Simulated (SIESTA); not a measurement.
**BeTe in SIESTA: the effect of strain zz**

The system is BeTe.

```
CELL_PARAMETERS angstrom
0.00000 2.77000 2.65920
2.77000 0.00000 2.65920
2.77000 2.77000 0.00000
ATOMIC_POSITIONS crystal
Te 0.75000 0.75000 0.75000
Be 0.00000 0.00000 0.00000
```

The cell isn't the ideal one: cell strained along z.

Alike in all runs:

| Item | Value |
| --- | --- |
| Program | SIESTA 5.4.2 |
| Task | single point |
| Functional | PBE |
| Potentials or basis | PseudoDojo 0.4 standard (PBE files) |
| Basis | DZP (energy shift 0.003 Ry; two zetas on semicore shells) |
| Grid cutoff | 800 Ry |
| Energy shift | 0.003 Ry |
| k mesh | 8 × 8 × 8 |
| Occupations | fermi-dirac, width 0.05 eV |
| Spin | no spin polarisation |

| strain zz | gap on the mesh (eV) | pressure (GPa) |
| --- | --- | --- |
| -0.04 | 1.48 | 9.3 |
| -0.02 | 1.71 | 5.8 |
| -0.01 | ? | ? |
| 0 | 1.94 | 3.8 |
| 0.01 | 1.92 | 3.6 |
| 0.02 | 1.90 | 3.7 |
| 0.04 | 1.86 | 3.0 |

Problem. What does the run with strain zz -0.01 give?

Solution. gap on the mesh 1.83 eV; pressure 4.4 GPa.

Worked out: A parabola through the other rows of the gap on the mesh, of slope 7.6 eV per unit of strain zz there, gives 1.83 eV, against the run's 1.83. A parabola through the other rows of the pressure, of slope -99.4 GPa per unit of strain zz there, gives 5.0 GPa, against the run's 4.4.

Caveats: short orbitals over semicore shells can move pressures by several GPa; spin-orbit coupling is left out, which moves the levels of the heavy elements; the basis of atomic orbitals isn't converged, which shifts pressures, moduli and gaps.

A k mesh can miss the band edges.

Cost: 7 timed runs behind this (PBE single point; inputs of 2 atoms) took 28 to 35 s of wall time each (median 33 s), on one thread of Intel Xeon Platinum 8488C (Sapphire Rapids). Launch command: `siesta < BeTe.fdf > BeTe.out 2>&1`. The hosts were shared, so the times are rough.
